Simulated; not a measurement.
## LiO: the effect of functional

Crystal: LiO.

```xyz
2
Lattice="2.6893 0.0000 0.0000 0.0000 2.6893 0.0000 0.0000 0.0000 2.1460" Properties=species:S:1:pos:R:3 pbc="T T T"
O     1.3446    1.3446    1.0730
Li    0.0000    0.0000    0.0000
```

The cell comes from a database or a generator and needn't be the stable form of this composition.

The cell isn't the ideal one: volume scaled by 1.02.

Alike in all runs:

- Program: an electronic-structure code
- Task: single point
- Potentials or basis: all-electron LAPW, scalar-relativistic
- Basis error allowed: 0.001 eV/atom
- k mesh: 10 × 10 × 12
- Occupations: fermi-dirac, width 0.05 eV
- Spin: no spin polarisation

```csv
functional,cutoff,pressure (GPa)
LDA,296 eV (chosen from the basis error),?
PBEsol,296 eV (chosen from the basis error),-7.2
r2SCAN,297 eV (chosen from the basis error),-7.3
```

**Question.** What does the run with functional LDA give?

**Answer.** Pressure -12.2 GPa.

Caveats: an odd number of electrons without spin polarisation forces a metal; a magnetic or distorted state may lie lower.

Wall times with 2 atoms in the input: PBEsol single point, 47 s; LDA single point, 62 s; r2SCAN single point, 65 s. They ran on one thread of Intel Xeon at 2.5 GHz (Skylake/Cascade Lake). The times give a sense of scale, and aren't a controlled comparison. The hosts were shared, and the program was a development build.
